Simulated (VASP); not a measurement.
Wanted: the native input for a VASP 6.6.1 run.

| Item | Value |
| --- | --- |
| Task | relaxation of cell and atoms |
| Functional | PBE |
| Dispersion | TS |
| Potentials or basis | VASP PAW PBE potentials, release 64 (Ga_d, P) |
| Cutoff | 600 eV |
| k mesh | 8 × 8 × 4 |
| Occupations | fermi-dirac, width 0.05 eV |
| Spin | no spin polarisation |
| Further INCAR settings | ALGO = Normal; EDIFF = 1e-06; IBRION = 2; EDIFFG = -0.01; NSW = 40; ISIF = 3 |

The structure of GaP lies in POSCAR:

```
GaP
1.0
    3.8417188846      0.0000000000      0.0000000000
   -1.9208594423      3.3270261483      0.0000000000
    0.0000000000      0.0000000000      6.3329327300
Ga P
2 2
Direct
    0.3333333333      0.6666666667      0.0000544900
    0.6666666667      0.3333333333      0.5000544900
    0.3333333333      0.6666666667      0.3739455100
    0.6666666667      0.3333333333      0.8739455100
```

Measurements of this composition are mostly on another form, of space group No. 216.

These files were run (other wordings do the same):

INCAR

```
PREC = Accurate
ENCUT = 600
EDIFF = 1E-6
ISMEAR = -1
SIGMA = 0.05
LREAL = F
LASPH = T
NELM = 60
ALGO = Normal
ISIF = 3
LWAVE = F
LCHARG = F
GGA = PE
IVDW = 2
IBRION = 2
NSW = 40
EDIFFG = -0.01
```

KPOINTS

```
Automatic mesh
0
Gamma
  8 8 4
```

Potentials or basis: VASP PAW PBE potentials, release 64 (Ga_d, P).

Command:

```console
$ cat potpaw_PBE.64/Ga_d/POTCAR potpaw_PBE.64/P/POTCAR > POTCAR
$ mpirun -np 1 vasp_std > vasp.out
```

Results of the run:

```json
{
  "Relaxed volume": "20.63 Å³/atom",
  "Relaxed cell": "a = 3.860 Å, b = 3.860 Å, c = 6.394 Å, α = 90.00°, β = 90.00°, γ = 120.00°",
  "Space group after relaxing (to 0.05 Å)": "P6_3mc (No. 186)",
  "Energy gained by relaxing": "2.2 meV/atom",
  "Ionic steps": "6",
  "Pressure after relaxing": "0.0 GPa",
  "Largest force after relaxing": "0.005 eV/Å",
  "Band gap on the k mesh": "1.37 eV, direct",
  "Hirshfeld charges": "Ga +0.15; P -0.15 e",
  "Dispersion energy per atom": "-0.305 eV"
}
```

It took 3.1 min on 1 thread of Intel(R) Xeon(R) Platinum 8488C (Sapphire Rapids), with other jobs on the host, peak memory 0.26 GiB.
